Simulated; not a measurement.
# InP3 under pressure: fit and missing row

InP3, R-3m, a = 7.523 Å, c = 10.182 Å. The structure is a COD entry; whether it is the stable form wasn't checked. The program: PBE, PAW, 420 eV, Γ-centred 6×6×6 mesh on 8 atoms, Gaussian smearing 0.10 eV; no spin polarisation. Cell and atoms are relaxed at each pressure, and no other structure is tried, so the rows at high pressure may lie past a change of phase.

| V (Å³/atom) | P (GPa) |
| --- | --- |
| ? | 19.98 |
| 17.952 | 10.00 |
| 19.092 | 5.00 |
| 20.020 | 2.01 |
| 20.796 | 0.01 |
| 21.850 | -2.00 |

Question: Take V0 = 20.796 Å³/atom, count pressures from its P0 = 0.01 GPa, fit the third-order Birch–Murnaghan form to the other rows, and predict the missing volume.

Answer: With the Eulerian strain f = ½[(V0/V)^(2/3) − 1] and y = (P − P0)/[3f(1 + 2f)^(5/2)], the form is the line y = B0 + 1.5 B0 (B0′ − 4) f. Rows (f, y): 0.05150, 50.6; 0.02932, 49.2; 0.01284, 48.7; -0.01621, 44.9. Means f = 0.01936, y = 48.350; Σ(Δf)² = 0.002440, ΣΔfΔy = 0.2012; the slope is their ratio. y = 46.75 + 82.47 f GPa, so B0 = 46.8 GPa and B0′ = 4 + 2 × (82.47)/(3 × 46.75) = 5.18. P = 19.98 GPa is met at f = 0.08408 (y = 53.68), so V = V0 (1 + 2f)^(−3/2) = 16.471 Å³/atom. The run gave 16.400 Å³/atom, so the fit is 0.071 Å³/atom too high, 1.3 % of the span of the series, against an rms of 0.012 Å³/atom on the fitted rows. The row lies outside the fitted range. A fourth-order term fitted to the same rows gives P = 19.17 GPa at this row's volume (the line 20.58, the run 19.98), no gain. With a term in f² added B0′ becomes 5.60, so this figure hangs on the form.

Time and hardware: 6 of the runs behind this (inputs of 8 atoms) took 19 to 60 s of wall time each (median 55 s), on 2 threads of Intel Xeon 6975P-C (Granite Rapids) or Intel Xeon at 2.7 GHz. Among them: PBE cell relaxation, 19 s. Launch command of the longest: `dft run input.yaml --threads 2 --pin off --max-ram 5120MiB --backend cpu --events-out ev --progress --plain --runs-dir out`. The hosts were shared, and the program was a development build.
